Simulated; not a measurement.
**Relaxation of MnV**

Method: DFT PBEsol, scalar-relativistic, plane waves, PAW. (420 eV cutoff, 18×18×18 k-mesh, Gaussian smearing of 0.10 eV, no spin polarisation)

What was changed: biaxial strain in the a-b plane, c and atoms relaxed: +3.0 %.

Command:

```bash
dft run input.yaml --threads 1 --pin off --max-ram 2560MiB --backend cpu --events-out ev --progress --plain --runs-dir out
```

Input:

```yaml
crystal:
  lattice:
    - [2.9221027248, 0.0, 0.0]
    - [0.0, 2.9221027248, 0.0]
    - [0.0, 0.0, 2.7859270638]
  atoms:
    - { symbol: Mn, position: [0.0, 0.0, 0.0] }
    - { symbol: V, position: [0.5, 0.5, 0.5] }
basis:
  ecutwfc: 420
kpoints:
  mp_grid: { grid: [18, 18, 18] }
hamiltonian:
  xc: pbesol
scf:
  occupations: { method: gaussian, width: 0.1 }
output:
  forces: true
  stress: true
  eigenvalues: true
relax:
  adjacent_minimum: "off"
  f_tol: 0.008
  max_steps: 40
  cell: { stress_tol: 0.015, fix: [a, b, gamma] }
```

F is the free energy. Steps run on the plane waves of an earlier cell, but the last one, and at times one on the way, on a freshly chosen basis, so a repeated geometry can differ a little in energy. The held parts of the cell keep their stress, so P needn't end at zero.

Steps:

```csv
step,F − F(1) (eV),largest force component (eV/Å),V (Å³/atom),P (GPa)
1,0.0000,0.000,11.894,-9.57
2,-0.0007,0.000,11.957,-10.82
3,-0.0007,0.000,11.949,-10.66
4,-0.0008,0.000,11.949,-10.65
```

Relaxed structure:

```
CELL_PARAMETERS angstrom
2.92210 0.00000 0.00000
0.00000 2.92210 0.00000
0.00000 0.00000 2.79868
ATOMIC_POSITIONS crystal
Mn 0.00000 0.00000 0.00000
V 0.50000 0.50000 0.50000
```

Symmetry: P4/mmm, No. 123, tetragonal system. The conventional cell has a = 2.922 Å, b = 2.922 Å, c = 2.799 Å, α = 90.00°, β = 90.00°, γ = 90.00°. Mn (site symmetry 4/mmm) has 8 V at 2.50 Å and 2 Mn at 2.80 Å as nearest neighbours. V (site symmetry 4/mmm) is surrounded by 8 Mn at 2.50 Å and 2 V at 2.80 Å.

The run converged. Time: 22 s on 1 thread of AMD EPYC 9R45 96-Core Processor (Zen 5), with other jobs on the host, peak memory 0.59 GiB.